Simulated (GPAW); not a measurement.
# Mo2SeS3 (P3m1) in GPAW: settings compared, part 2 of 3

GPAW 26.7.0. The steps go on from the part before.

### 3 Band structure, PBEsol+U

run.py

```python
from ase import Atoms
from ase.dft.bandgap import bandgap
from ase.io import write
from ase.units import GPa
from gpaw import GPAW, PW, setup_paths

setup_paths.insert(0, '.')

atoms = Atoms(['Mo', 'Mo', 'Se', 'S', 'S', 'S'],
              cell=[[3.2172830351, 0.0, 0.0],
                    [-1.6086415176, 2.7862488396, 0.0],
                    [0.0, 0.0, 13.09156565]],
              scaled_positions=[[0.0, 0.0, 0.25673034],
                                [0.3333333333, 0.6666666667, 0.74771524],
                                [0.3333333333, 0.6666666667, 0.12666645],
                                [0.3333333333, 0.6666666667, 0.37352606],
                                [0.0, 0.0, 0.62991674],
                                [0.0, 0.0, 0.86544516]],
              pbc=True)

calc = GPAW(mode=PW(600),
            xc='PBEsol',
            kpts={'size': (7, 7, 2), 'gamma': True},
            occupations={'name': 'fermi-dirac', 'width': 0.05},
            setups={'Mo': ':d,1.0'},
            nbands=46,
            convergence={'density': 1e-05, 'energy': 1e-05},
            maxiter=150,
            txt='gpaw.txt')
atoms.calc = calc
energy = atoms.get_potential_energy()
forces = atoms.get_forces()
stress = atoms.get_stress()
calc.write('gs.gpw')
write('result.traj', atoms)
print(f'Energy: {energy:.6f} eV')
print('Forces (eV/A):')
print(forces.round(4))
print('Stress (GPa):', (stress / GPa).round(3))
print('Fermi level:', round(calc.get_fermi_level(), 4), 'eV')
print(f'Gap: {bandgap(calc)[0]:.4f} eV, direct: {bandgap(calc, direct=True)[0]:.4f} eV')

path = atoms.cell.bandpath('GMKGALHA,LM,KH', npoints=80, eps=1e-4)
bs_calc = calc.fixed_density(kpts=path, symmetry='off', nbands=70,
                             convergence={'bands': 'CBM+6.0', 'eigenstates': 1e-6}, txt='bands.txt')
bs = bs_calc.band_structure()
bs.write('bs.json')
print(f'Gap on the path: {bandgap(bs_calc)[0]:.4f} eV')
```

Potentials or basis: PAW data sets generated in the run's folder for this functional, pw.

Run with:

```sh
> gpaw-setup -f PBEsol Mo S Se
> OMP_NUM_THREADS=1 python run.py
```

gpaw.txt:

```text
__  _  _
 | _ |_)|_||  |
 |__||  | ||/\| - 26.7.0

Input parameters:
  mode=PW(ecut=600.0),
  convergence={'density': 1e-05, 'energy': 1e-05},
  kpts=MonkhorstPack(size=(7, 7, 2), gamma=True),
  maxiter=150,
  nbands=46,
  occupations=Occupations(name='fermi-dirac', width=0.05),
  setups={'Mo': ':d,1.0'},
  xc=XC(name='PBEsol')

Diagonalizing LCAO Hamiltonian
Converting LCAO to pw mode

       S
         Mo

       S

         S

       Mo
         Se

Atoms  # Å, Bohr magnetons
|   | symbol |         x |        y |         z |    initial magnetic moments |
|---|--------|-----------|----------|-----------|-----------------------------|
| 0 |     Mo |  0.000000 | 0.000000 |  3.361002 | ( 0.0000,  0.0000,  0.0000) |
| 1 |     Mo | -0.000000 | 1.857499 |  9.788763 | ( 0.0000,  0.0000,  0.0000) |
| 2 |     Se | -0.000000 | 1.857499 |  1.658262 | ( 0.0000,  0.0000,  0.0000) |
| 3 |      S | -0.000000 | 1.857499 |  4.890041 | ( 0.0000,  0.0000,  0.0000) |
| 4 |      S |  0.000000 | 0.000000 |  8.246596 | ( 0.0000,  0.0000,  0.0000) |
| 5 |      S |  0.000000 | 0.000000 | 11.330032 | ( 0.0000,  0.0000,  0.0000) |

Unit cell  # Å
| periodic |         x |        y |         z |   lengths |     angles |
|----------|-----------|----------|-----------|-----------|------------|
|      yes |  3.217283 | 0.000000 |  0.000000 |  3.217283 |  90.000000 |
|      yes | -1.608642 | 2.786249 |  0.000000 |  3.217283 |  90.000000 |
|      yes |  0.000000 | 0.000000 | 13.091566 | 13.091566 | 120.000000 |

Number of symmetries: 6
Symmetry operations  # r_c * U_cc + t_c -> r_c
|   | kind |            matrix            |
|---|------|------------------------------|
| 0 |  σ   |  1, 1, 0,  0,-1, 0,  0, 0, 1 |
| 1 |  E   |  1, 0, 0,  0, 1, 0,  0, 0, 1 |
| 2 |  C3  |  0, 1, 0, -1,-1, 0,  0, 0, 1 |
| 3 |  σ   |  0,-1, 0, -1, 0, 0,  0, 0, 1 |
| 4 |  σ   | -1, 0, 0,  1, 1, 0,  0, 0, 1 |
| 5 |  C3  | -1,-1, 0,  1, 0, 0,  0, 0, 1 |

BZ-sampling:
  Number of BZ points: 98
  Number of IBZ points: 16

  Monkhorst-Pack size: [7, 7, 2]
  Monkhorst-Pack shift: [0.0, 0.0, 0.25]

K-points  # in reciprocal-cell coordinates
|     |                                coordinates |     weight |
|-----|--------------------------------------------|------------|
|   0 | (  0.00000000,   0.00000000,   0.00000000) | 0.01020408 |
|   1 | (  0.00000000,   0.00000000,   0.50000000) | 0.01020408 |
|   2 | (  0.14285714,   0.00000000,   0.00000000) | 0.06122449 |
|   3 | (  0.14285714,   0.00000000,   0.50000000) | 0.06122449 |
|   4 | (  0.28571429,  -0.14285714,   0.00000000) | 0.06122449 |
|   5 | (  0.28571429,  -0.14285714,   0.50000000) | 0.06122449 |
|   6 | (  0.28571429,   0.00000000,   0.00000000) | 0.06122449 |
|   7 | (  0.28571429,   0.00000000,   0.50000000) | 0.06122449 |
|   8 | (  0.42857143,  -0.14285714,   0.00000000) | 0.12244898 |
|   9 | (  0.42857143,  -0.14285714,   0.50000000) | 0.12244898 |
| ... |                                            |            |
|  15 | (  0.42857143,   0.42857143,   0.50000000) | 0.06122449 |

Plane wave coefficients: 3952
Cutoff: 600.0 eV

Spin-components: 1 (collinear spins)
Bands:           46
Projectors:      32
Spin-degeneracy: 2
Datatype:        complex128

Parallelization:
  kpt:    1
  domain: 1
  band:   1

Density:
  Valence electrons: 52.0
  Components: 1
  Grid points: [20 20 75]
  Charge: 0.0  # |e|

Potential:
  Grid points: [20 20 75]

species:
  Mo:
    name:    Molybdenum
    Z:       42.0
    valence: 14
    core:    28
    charge:  0.0  # [|e|]
    Hubbard: {U: 1.0,  # eV
              l: 2,
              scale: True}
    compensation charges:
      type: gauss
      rc: 0.38  # [Å]
      lmax: 2
    cutoffs:
      filter: 2.16  # [Å]
      core: 1.42  # [Å]
    projectors
    | kind |    occ | energy [eV] | rcut [Å] |
    |------|--------|-------------|----------|
    |   4s |  2.000 |     -64.262 |    1.238 |
    |   5s |  1.000 |      -4.116 |    1.238 |
    |   4p |  6.000 |     -38.461 |    1.296 |
    |   5p |  0.000 |      -1.012 |    1.296 |
    |   4d |  5.000 |      -3.770 |    1.296 |
    |    d |        |      23.442 |    1.296 |

    Using partial waves for Mo as LCAO basis

  Se:
    name:    Selenium
    Z:       34.0
    valence: 6
    core:    28
    charge:  0.0  # [|e|]
    compensation charges:
      type: gauss
      rc: 0.27  # [Å]
      lmax: 2
    cutoffs:
      filter: 1.77  # [Å]
      core: 2.67  # [Å]
    projectors
    | kind |    occ | energy [eV] | rcut [Å] |
    |------|--------|-------------|----------|
    |   4s |  2.000 |     -17.281 |    0.847 |
    |   4p |  4.000 |      -6.511 |    1.005 |
    |    s |        |       9.930 |    0.847 |
    |    p |        |      20.700 |    1.005 |
    |    d |        |       0.000 |    0.847 |

    Using partial waves for Se as LCAO basis

  S:
    name:    Sulfur
    Z:       16.0
    valence: 6
    core:    10
    charge:  0.0  # [|e|]
    compensation charges:
      type: gauss
      rc: 0.24  # [Å]
      lmax: 2
    cutoffs:
      filter: 1.77  # [Å]
      core: 1.66  # [Å]
    projectors
    | kind |    occ | energy [eV] | rcut [Å] |
    |------|--------|-------------|----------|
    |   3s |  2.000 |     -17.192 |    0.974 |
    |   3p |  4.000 |      -6.978 |    0.979 |
    |    s |        |      10.020 |    0.974 |
    |    p |        |      20.234 |    0.979 |
    |    d |        |       0.000 |    0.900 |

    Using partial waves for S as LCAO basis

Reference energy: -318728.352063  # eV

eigensolver:
  PPCG
  Converge bands: occupied
  niter=2

density mixing:
  MSR1-Mixer
  Pratt-step length: 0.05
  Maximum mixing coefficient: 0.75
  Old densities: 10
  SVD Regularization: 0.005
  Good broyden scale: 1.0
  Trust region scale: 1.0
  Backstep threshold: 4.0
  History deletion threshold: 6.0
  Fourier metric: weight=20.0, sigma=0.015

occupation numbers:
  Fermi-Dirac:
    width: 0.0500  # eV

poisson solver:
  ecut: 4800.0  # eV

xc functional:
  name: PBEsol with 2 nearest neighbor stencil

convergence criteria:
- Maximum integral of absolute [dens]ity change: 1e-05 electrons / valence electron
- Maximum [total energy] change in last 3 cyles: 1e-05 eV / valence electron
- Maximum integral of absolute [eigenst]ate change: 4e-08 eV^2 / valence electron
maximum number of iterations: 150

SCF iterations
|iter     | |      energy | eigst |  dens |
|---------|-|-------------|-------|-------|
|iter:   1| |  -46.789173 | +0.55 |       |
|iter:   2| |  -46.028580 | -1.17 | -1.00 |
|iter:   3| |  -44.190360 | -1.16 | -1.07 |
|iter:   4| |  -44.218741 | -1.74 | -1.43 |
|iter:   5| |  -44.007519 | -2.34 | -1.61 |
|iter:   6| |  -44.006968 | -2.76 | -1.83 |
|iter:   7| |  -43.982856 | -3.11 | -1.97 |
|iter:   8| |  -43.977818 | -3.59 | -2.31 |
|iter:   9| |  -43.977290 | -4.44 | -2.85 |
|iter:  10| |  -43.977281 | -5.58 | -3.25 |
|iter:  11| |  -43.977282c| -6.42 | -3.72 |
|iter:  12| |  -43.977283c| -7.62c| -4.45 |
|iter:  13| |  -43.977283c| -8.28c| -5.05c|

Converged in 13 steps
Energy contributions relative to reference atoms: (reference = -318728.352063)

Energy contributions:
  Kinetic:          -7.487525
  Coulomb:          -5.596342
  Zero:             -0.292202
  External:          0.000000
  Xc:              -30.601212
  Entropy:          -0.000003
  Spinorbit:         0.000000
  ----------------------------
  Free energy:     -43.977284
  Extrapolated:    -43.977283

dipole moment: (-23.173742, -24.377960, -0.510134)  # |e|*Ang

Fermi level: 7.711
Eigenvalues  # (at kpt = [0.000, 0.000, 0.000])
| band index |      eig [eV] | occ [0-2] |
|------------|---------------|-----------|
|          0 |       -54.293 |     2.000 |
|        ... |               |           |
|         18 |         4.459 |     2.000 |
|         19 |         5.007 |     2.000 |
|         20 |         5.007 |     2.000 |
|         21 |         5.760 |     2.000 |
|         22 |         5.760 |     2.000 |
|         23 |         5.837 |     2.000 |
[... 8 lines left out ...]
|         32 |        10.146 |     0.000 |
|         33 |        10.146 |     0.000 |
|        ... |               |           |
|         45 |        19.677 |     0.000 |

Gap: 1.042 eV
Transition (v -> c):
  (s=0, k=0, n=25, [0.00, 0.00, 0.00]) -> (s=0, k=12, n=26, [0.43, 0.29, 0.00])
Direct/indirect transitions are different
Direct gap: 1.603 eV
Transition at: (s=0, k=12, n=25, [0.43, 0.29, 0.00])

Forces  # eV/Ang
|        x |        y |        z |
|----------|----------|----------|
| -0.00000 |  0.00000 |  0.02437 |  # Mo   0
|  0.00000 |  0.00000 |  0.00816 |  # Mo   1
| -0.00000 |  0.00000 |  0.11364 |  # Se   2
| -0.00000 |  0.00000 | -0.14250 |  # S    3
| -0.00000 |  0.00000 |  0.11444 |  # S    4
| -0.00000 | -0.00000 | -0.11784 |  # S    5

Stress tensor  # eV/Ang^3
|        x |         y |         z |
|----------|-----------|-----------|
| 0.024254 |  0.000000 |  0.000000 |
| 0.000000 |  0.024254 | -0.000000 |
| 0.000000 | -0.000000 |  0.010210 |

# Writing to gs.gpw (mode='')
```

It took 4.3 min on 1 thread of Arm Neoverse V2, shared host; peak memory 0.74 GiB.

Results:

- Free energy: -43.9773 eV
- Pressure: -3.1 GPa
- Largest force: 0.142 eV/Å
- Band gap on the k mesh: 1.04 eV, indirect (least direct gap 1.60 eV)
- Band gap along the path: 0.76 eV, indirect (least direct gap 1.13 eV)

Forces on the atoms (eV/Å):
```
Mo   0.000  0.000  0.024
Mo   0.000  0.000  0.008
Se   0.000  0.000  0.114
S    0.000  0.000 -0.142
S    0.000  0.000  0.114
S    0.000  0.000 -0.118
```

Levels at the corners of the path, in eV from the valence-band top:
```
point  band 22  band 23  band 24  band 25  band 26  band 27  band 28  band 29  band 30  band 31
    Γ    -1.49    -1.49    -1.42    -0.85     0.00     2.02     2.02     2.31     2.31     2.53
    M    -2.25    -1.76    -1.33    -1.04    -1.03     1.41     1.80     1.88     2.21     2.92
    K    -3.42    -2.60    -2.42    -0.74    -0.37     0.76     1.25     2.10     2.75     2.80
    Γ    -1.49    -1.49    -1.42    -0.85     0.00     2.02     2.02     2.31     2.31     2.53
    A    -2.23    -1.49    -1.49    -0.39    -0.14     2.02     2.02     2.32     2.32     2.54
    L    -2.28    -1.75    -1.32    -1.05    -1.04     1.41     1.79     1.91     2.19     3.10
    H    -3.28    -2.69    -2.48    -0.74    -0.38     0.76     1.25     2.40     2.43     2.77
    A    -2.23    -1.49    -1.49    -0.39    -0.14     2.02     2.02     2.32     2.32     2.54
    L    -2.28    -1.75    -1.32    -1.05    -1.04     1.41     1.79     1.91     2.19     3.10
    M    -2.25    -1.76    -1.33    -1.04    -1.03     1.41     1.80     1.88     2.21     2.92
    K    -3.42    -2.60    -2.42    -0.74    -0.37     0.76     1.25     2.10     2.75     2.80
    H    -3.28    -2.69    -2.48    -0.74    -0.38     0.76     1.25     2.40     2.43     2.77
```

Caveat: the mesh misses the band edges, which the band path finds closer together; this functional lacks dispersion, which binds the layers, so the pressure and a relaxed spacing across them are unreliable.

### 4 Band structure, PBEsol+U

Changes to run.py since step 3:

```diff
@@ -24,3 +24,3 @@
             occupations={'name': 'fermi-dirac', 'width': 0.05},
-            setups={'Mo': ':d,1.0'},
+            setups={'Mo': ':d,2.0'},
             nbands=46,
```

Potentials or basis: PAW data sets generated in the run's folder for this functional, pw.

Run with:

```sh
> gpaw-setup -f PBEsol Mo S Se
> OMP_NUM_THREADS=1 python run.py
```

gpaw.txt:

```text
__  _  _
 | _ |_)|_||  |
 |__||  | ||/\| - 26.7.0

Input parameters:
  mode=PW(ecut=600.0),
  convergence={'density': 1e-05, 'energy': 1e-05},
  kpts=MonkhorstPack(size=(7, 7, 2), gamma=True),
  maxiter=150,
  nbands=46,
  occupations=Occupations(name='fermi-dirac', width=0.05),
  setups={'Mo': ':d,2.0'},
  xc=XC(name='PBEsol')

Diagonalizing LCAO Hamiltonian
Converting LCAO to pw mode

       S
         Mo

       S

         S

       Mo
         Se

Atoms  # Å, Bohr magnetons
|   | symbol |         x |        y |         z |    initial magnetic moments |
|---|--------|-----------|----------|-----------|-----------------------------|
[... 202 lines left out ...]
Energy contributions relative to reference atoms: (reference = -318728.352063)

Energy contributions:
  Kinetic:          -7.485632
  Coulomb:          -5.610689
  Zero:             -0.287743
  External:          0.000000
  Xc:              -28.101844
  Entropy:          -0.000003
  Spinorbit:         0.000000
  ----------------------------
  Free energy:     -41.485910
  Extrapolated:    -41.485908

dipole moment: (-23.175167, -24.378092, -0.511002)  # |e|*Ang

Fermi level: 7.677
Eigenvalues  # (at kpt = [0.000, 0.000, 0.000])
| band index |      eig [eV] | occ [0-2] |
|------------|---------------|-----------|
|          0 |       -54.318 |     2.000 |
|        ... |               |           |
|         18 |         4.462 |     2.000 |
|         19 |         5.031 |     2.000 |
|         20 |         5.031 |     2.000 |
|         21 |         5.779 |     2.000 |
|         22 |         5.779 |     2.000 |
|         23 |         5.836 |     2.000 |
[... 8 lines left out ...]
|         32 |        10.148 |     0.000 |
|         33 |        10.148 |     0.000 |
|        ... |               |           |
|         45 |        19.670 |     0.000 |

Gap: 1.025 eV
Transition (v -> c):
  (s=0, k=0, n=25, [0.00, 0.00, 0.00]) -> (s=0, k=12, n=26, [0.43, 0.29, 0.00])
Direct/indirect transitions are different
Direct gap: 1.562 eV
Transition at: (s=0, k=12, n=25, [0.43, 0.29, 0.00])

Forces  # eV/Ang
|        x |        y |        z |
|----------|----------|----------|
| -0.00000 |  0.00000 |  0.01768 |  # Mo   0
|  0.00000 |  0.00000 |  0.00580 |  # Mo   1
|  0.00000 |  0.00000 |  0.10543 |  # Se   2
| -0.00000 | -0.00000 | -0.12747 |  # S    3
| -0.00000 |  0.00000 |  0.09903 |  # S    4
|  0.00000 |  0.00000 | -0.10041 |  # S    5

Stress tensor  # eV/Ang^3
|         x |         y |         z |
|-----------|-----------|-----------|
|  0.023442 |  0.000000 | -0.000000 |
|  0.000000 |  0.023442 | -0.000000 |
| -0.000000 | -0.000000 |  0.009469 |

# Writing to gs.gpw (mode='')
```

Run time: 4.3 min. Hardware: 1 thread of Arm Neoverse V2, shared host; peak memory 0.74 GiB.

Results:

* Free energy: -41.4859 eV
* Pressure: -3.0 GPa
* Largest force: 0.127 eV/Å
* Band gap on the k mesh: 1.03 eV, indirect (least direct gap 1.56 eV)
* Band gap along the path: 0.74 eV, indirect (least direct gap 1.08 eV)

Forces in eV/Å, atoms in the order of the input:
```
Mo   0.000  0.000  0.018
Mo   0.000  0.000  0.006
Se   0.000  0.000  0.105
S    0.000  0.000 -0.127
S    0.000  0.000  0.099
S    0.000  0.000 -0.100
```

Levels at the corners of the path, in eV from the valence-band top:
| point | band 22 | band 23 | band 24 | band 25 | band 26 | band 27 | band 28 | band 29 | band 30 | band 31 |
| --- | --- | --- | --- | --- | --- | --- | --- | --- | --- | --- |
| Γ | -1.45 | -1.45 | -1.39 | -0.85 | 0.00 | 2.06 | 2.06 | 2.35 | 2.35 | 2.58 |
| M | -2.21 | -1.73 | -1.32 | -1.02 | -1.01 | 1.44 | 1.82 | 1.88 | 2.21 | 2.96 |
| K | -3.38 | -2.56 | -2.38 | -0.71 | -0.34 | 0.74 | 1.25 | 2.15 | 2.78 | 2.85 |
| Γ | -1.45 | -1.45 | -1.39 | -0.85 | 0.00 | 2.06 | 2.06 | 2.35 | 2.35 | 2.58 |
| A | -2.19 | -1.45 | -1.45 | -0.39 | -0.13 | 2.06 | 2.06 | 2.35 | 2.35 | 2.58 |
| L | -2.24 | -1.72 | -1.31 | -1.02 | -1.02 | 1.44 | 1.82 | 1.91 | 2.20 | 3.15 |
| H | -3.24 | -2.64 | -2.44 | -0.71 | -0.35 | 0.74 | 1.25 | 2.45 | 2.48 | 2.80 |
| A | -2.19 | -1.45 | -1.45 | -0.39 | -0.13 | 2.06 | 2.06 | 2.35 | 2.35 | 2.58 |
| L | -2.24 | -1.72 | -1.31 | -1.02 | -1.02 | 1.44 | 1.82 | 1.91 | 2.20 | 3.15 |
| M | -2.21 | -1.73 | -1.32 | -1.02 | -1.01 | 1.44 | 1.82 | 1.88 | 2.21 | 2.96 |
| K | -3.38 | -2.56 | -2.38 | -0.71 | -0.34 | 0.74 | 1.25 | 2.15 | 2.78 | 2.85 |
| H | -3.24 | -2.64 | -2.44 | -0.71 | -0.35 | 0.74 | 1.25 | 2.45 | 2.48 | 2.80 |

Caveat: the mesh misses the band edges, which the band path finds closer together; this functional lacks dispersion, which binds the layers, so the pressure and a relaxed spacing across them are unreliable.

(Part 2 of 3 ends here.)
